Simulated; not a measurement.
**TaP: equation of state with PBE**

Crystal: TaP.

```xyz
4
Lattice="-1.6625 1.6625 5.7007 1.6625 -1.6625 5.7007 1.6625 1.6625 -5.7007" Properties=species:S:1:pos:R:3 pbc="T T T"
Ta    0.0000    0.0000    8.5463
Ta    1.6625    0.0000    5.6960
P     0.0000    0.0000    1.8974
P     0.0000    1.6625    4.7477
```

The cell is a database's computed one.

```
Program             : unnamed code
Task                : equation of state
Functional          : PBE
Potentials or basis : built-in PAW
Cutoff              : 420 eV
Density cutoff      : 1680 eV
k mesh              : 11 × 11 × 11
Occupations         : fermi-dirac, width 0.05 eV
Spin                : no spin polarisation
```

```
Equilibrium volume                        : 15.89 Å³/atom
Bulk modulus at fixed shape and positions : 206 GPa
Pressure derivative of the bulk modulus   : 4.3
```

Energy against volume, from the lowest point:
| volume (Å³/atom) | energy (meV/atom) |
| --- | --- |
| 14.811 | 52.19 |
| 15.126 | 24.77 |
| 15.441 | 7.72 |
| 15.756 | 0.00 |
| 16.071 | 0.70 |
| 16.386 | 8.96 |
| 16.702 | 24.06 |

All runs of the series together: 33 s on 2 threads of Intel(R) Xeon(R) 6975P-C (Granite Rapids), on a shared host.

Caveat: the cell was scaled at fixed shape and fractional positions, which overstates the stiffness of a crystal with free parameters, most of all of layers and chains. Spin-orbit coupling is left out, which matters for the levels of Ta.
